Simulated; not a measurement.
# Relaxed lattice of ScAl2 against the functional

Method: plane-wave DFT with PAW (420 eV, 500 eV for r²SCAN). Each run relaxes cell and atoms to zero pressure from this start:

```yaml
crystal:
  lattice:
    - [0.00000, 3.77765, 3.77765]
    - [3.77765, 0.00000, 3.77765]
    - [3.77765, 3.77765, 0.00000]
  atoms:
    - { symbol: Sc, position: [0.50000, 0.50000, 0.50000] }
    - { symbol: Sc, position: [0.75000, 0.75000, 0.75000] }
    - { symbol: Al, position: [0.12500, 0.12500, 0.12500] }
    - { symbol: Al, position: [0.62500, 0.12500, 0.12500] }
    - { symbol: Al, position: [0.12500, 0.62500, 0.12500] }
    - { symbol: Al, position: [0.12500, 0.12500, 0.62500] }
```

| Property | Result |
| --- | --- |
| Γ-centred k-mesh | 8×8×8 |
| occupation rule | Gaussian smearing, 0.1 eV |
| spin treatment | unpolarised |

Lengths are those of the conventional cell, space group Fd-3m.

Q: Order by relaxed volume, smallest first.
A. r2SCAN
B. PBE
C. LDA
D. PBEsol

A: C (17.24 Å³/atom), D (17.77 Å³/atom), A (17.97 Å³/atom), B (18.19 Å³/atom).

| functional | a (Å) | volume (Å³/atom) | gap on mesh (eV) |
| --- | --- | --- | --- |
| LDA | 7.452 | 17.24 | metal |
| PBEsol | 7.527 | 17.77 | metal |
| PBE | 7.587 | 18.19 | metal |
| r2SCAN | 7.555 | 17.97 | metal |

Cost: 4 runs of about 1.4 core-minutes in all, on Arm Neoverse V1 (shared hosts).